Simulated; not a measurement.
Set up this calculation, as the native input.

* Task: relaxation of cell and atoms
* Functional: PBEsol
* Potentials or basis: built-in PAW
* Cutoff: 420 eV (not typed: the program's choice for these potentials)
* k mesh: 10 × 10 × 10
* Occupations: fermi-dirac, width 0.05 eV
* Spin: collinear spin, ferromagnetic start
* Starting moments: [1.0, 1.0, 0.0, 0.0, 0.0] μB
* Target pressure: 20 GPa
* Target pressure (GPa): 20

The system is KNi2S2.

```
Ni K S
1.0
    -1.89550    1.89550    6.41450
     1.89550   -1.89550    6.41450
     1.89550    1.89550   -6.41450
Ni K S
2 1 2
Direct
  0.25000 0.75000 0.50000
  0.75000 0.25000 0.50000
  0.00000 0.00000 0.00000
  0.64000 0.64000 0.00000
  0.36000 0.36000 0.00000
```

One way to write it, as run:

input.yaml

```yaml
crystal:
  lattice:
    - [-1.8955, 1.8955, 6.4145]
    - [1.8955, -1.8955, 6.4145]
    - [1.8955, 1.8955, -6.4145]
  atoms:
    - { symbol: Ni, position: [0.25, 0.75, 0.5], spin: 1.0 }
    - { symbol: Ni, position: [0.75, 0.25, 0.5], spin: 1.0 }
    - { symbol: K, position: [0.0, 0.0, 0.0] }
    - { symbol: S, position: [0.64, 0.64, 0.0] }
    - { symbol: S, position: [0.36, 0.36, 0.0] }
hamiltonian:
  xc: pbesol
  pseudopotentials: { kind: paw }
magnetization:
  spin_polarized: true
kpoints:
  mp_grid: { grid: [10, 10, 10] }
scf:
  occupations: { method: fermi_dirac, width: 0.05 }
output:
  forces: true
  stress: true
  eigenvalues: true
relax:
  f_tol: 0.01
  max_steps: 40
  cell: { stress_tol: 0.05, p_target: 20.0 }
```

Potentials or basis: built-in PAW.

The run is started by

```bash
$ dft run input.yaml --threads 2 --pin off --max-ram 5632MiB --backend cpu --events-out ev --progress --plain --runs-dir out
```

Results of the run:

```
Relaxed volume                                         : 13.76 Å³/atom
Relaxed cell                                           : a = 5.926 Å, b = 5.926 Å, c = 5.926 Å, α = 144.80°, β = 144.80°, γ = 50.63°
Space group after relaxing (to 0.05 Å)                 : I4/mmm (No. 139)
Energy change on relaxing (the enthalpy is what falls) : +84.8 meV/atom
Ionic steps                                            : 8
Pressure after relaxing                                : 20.0 GPa
Band gap on the k mesh                                 : none (metal or under the smearing width)
Net moment                                             : 0.00 μB per cell
Absolute moment                                        : 0.00 μB per cell
```

Caveat: the volume moved by over 15 %; the plane-wave basis is chosen anew once the cell has moved, so the energies of steps on either side of that aren't comparable; the PAW data sets come from PBE, with cores solved anew for the run's functional, which leaves a small shift of forces and pressure; the starting moments weren't kept.

Run time: 4.2 min on 2 threads of Arm Neoverse V1, on a shared host, peak memory 0.74 GiB.
